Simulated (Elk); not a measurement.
Density of states of SmCd

```cif
data_structure
_symmetry_space_group_name_H-M 'P 1'
_symmetry_Int_Tables_number 1
_cell_length_a 3.7710
_cell_length_b 3.7710
_cell_length_c 3.7710
_cell_angle_alpha 90.000
_cell_angle_beta 90.000
_cell_angle_gamma 90.000
_cell_volume 53.63
loop_
_atom_site_label
_atom_site_type_symbol
_atom_site_fract_x
_atom_site_fract_y
_atom_site_fract_z
_atom_site_occupancy
Sm1 Sm 0.50000 0.50000 0.50000 1
Cd1 Cd 0.00000 0.00000 0.00000 1
```

The runs use the primitive cell with vectors (3.771, 0.000, 0.000), (0.000, 3.771, 0.000), (0.000, 0.000, 3.771) Å, to which the k mesh refers.

The conventional cell has a = 3.771 Å, b = 3.771 Å, c = 3.771 Å, α = 90.00°, β = 90.00°, γ = 90.00°. Around Sm (atom 1) lie 8 Cd at 3.27 Å. Cd (atom 2) is surrounded by 8 Sm at 3.27 Å.

The geometry is COD entry 1524567, unchecked; take it as a test cell.

Where the f shell is localised, expect the real compound to differ from this run without U.

Runs of this kind can end on a higher state of the open shell or of the magnetic order, so this needn't be the ground state of the method.

Spin–orbit coupling is left out, though it moves levels of the heavy atoms by tenths of an eV or more.

All numbers below come from Elk 11.2.3 with local patches, DFT, PBE, all-electron APW+lo, Dirac cores, scalar-relativistic bands.

Numerical set-up: a Γ-centred 9×9×9 k mesh, Fermi–Dirac smearing of 0.0272 eV, R·Kmax = 8 on the mean sphere radius, lmax = 10, spin-polarised from start moments Sm1 up, ending with a cell moment of 6.02 μB; no run of a second program bears this one out, and levels, gaps and moments can depend on Elk's basis and start.

States per eV and cell, averaged over 0.6 eV, from -5.5 to 3.5 eV, with energies (bin centres) from the Fermi level; empty bins are left out. The partial columns, the largest 4 alone, are parts inside the muffin-tin spheres by angular momentum, or the part between the spheres (interstitial), summed over atoms of an element and both spins.

```csv
E (eV),spin-up,spin-down,Sm f,interstitial,Sm d,Cd p
-5.3,0.15,0.11,0.00,0.14,0.00,0.00
-4.8,0.22,0.18,0.00,0.21,0.01,0.01
-4.2,0.45,0.28,0.00,0.37,0.03,0.01
-3.6,0.62,0.68,0.01,0.61,0.10,0.02
-3.0,0.15,0.35,0.00,0.23,0.05,0.01
-2.4,0.12,0.08,0.00,0.11,0.02,0.02
-1.9,0.26,0.12,0.01,0.22,0.04,0.05
-1.3,0.91,0.29,0.12,0.63,0.16,0.17
-0.7,4.28,0.81,3.52,0.92,0.25,0.26
-0.1,7.65,0.65,6.92,0.81,0.26,0.18
0.5,2.22,0.64,1.17,0.89,0.47,0.20
1.0,0.43,0.83,0.05,0.61,0.40,0.12
1.6,1.12,0.42,0.08,0.66,0.58,0.10
2.2,1.06,1.48,0.19,1.05,0.89,0.21
2.8,0.70,1.41,0.46,0.73,0.61,0.19
3.3,1.13,6.84,6.02,0.92,0.76,0.09
```

Q: Which of the resolved shells contributes most within 0.3 eV of the Fermi level?

A: Sm f, with 78 % of all states there; Sm d follows with 5 %.

Q: Where is the centre of the filled Sm f states between -15 eV and the top of the filled states?

A: -0.39 eV from the Fermi level.

Time and hardware: the Elk run behind this (2 atoms in its input) took 2.3 min of wall time on one thread (processor not recorded).
